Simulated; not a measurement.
Calculated O-17 NMR of the central transition for LuVO₄

Cell: an entry of the Crystallography Open Database (COD) (listed for 1173 K), ions relaxed with PBE at fixed cell.

Space group I4_1/amd:1 (No. 141); a = 7.0454, c = 6.2951 Å.

| site | Wyckoff | site symmetry | x | y | z |
| --- | --- | --- | --- | --- | --- |
| Lu | 4a | -4m2 | 0.0000 | 0.5000 | 0.2500 |
| V | 4b | -4m2 | 0.0000 | 0.0000 | 0.5000 |
| O | 16h | .m. | 0.0000 | 0.1873 | 0.3254 |

One atom of each set is listed; the run and its k-mesh use a cell of 12 atoms with edges of 5.89, 5.89, 5.89 Å.

The numbers come from a DFT calculation (PBE, plane waves and PAW, scalar-relativistic, 420 eV cutoff, Γ-centred 5×5×5 k-points, Fermi–Dirac smearing 0.02 eV).

O-17 has I = 5/2 and Q = -25.58 mb (Pyykkö 2018); at 23.5 T its Larmor frequency is ν₀ = 135.7 MHz. Only the quadrupole interaction is simulated: positions count from each site's isotropic chemical shift, and J coupling is left out, as are shift anisotropy and dipolar coupling, which fast spinning averages.

Question: Give C_Q, η, the quadrupolar product P_Q = |C_Q|(1 + η²/3)^½, the second-order isotropic shift and the breadth of the pattern (fast magic-angle spinning) for each O site.

Answer: 

| site | first shell | C_Q (MHz) | η | P_Q (MHz) | δ_QIS (ppm) | breadth (kHz) |
| --- | --- | --- | --- | --- | --- | --- |
| O | 1 V at 1.72 Å; also 2 Lu at 2.25–2.44 Å | 1.26 | 0.91 | 1.42 | -0.658 | 0.199 |

δ_QIS = −(ν_Q²/30ν₀²)[I(I+1) − 3/4](1 + η²/3) × 10⁶ ppm with ν_Q = 3|C_Q|/[2I(2I−1)]; it falls as 1/B₀² in ppm, and the breadth as 1/B₀ in kHz.

The run behind this (12 atoms in its input) took 66 s of wall time on one thread of Arm Neoverse V1. The command was `dft run input.yaml --threads 1 --pin off --max-ram 2560MiB --backend cpu --events-out ev --progress --plain --runs-dir out`. The host was shared, and the program was a development build.
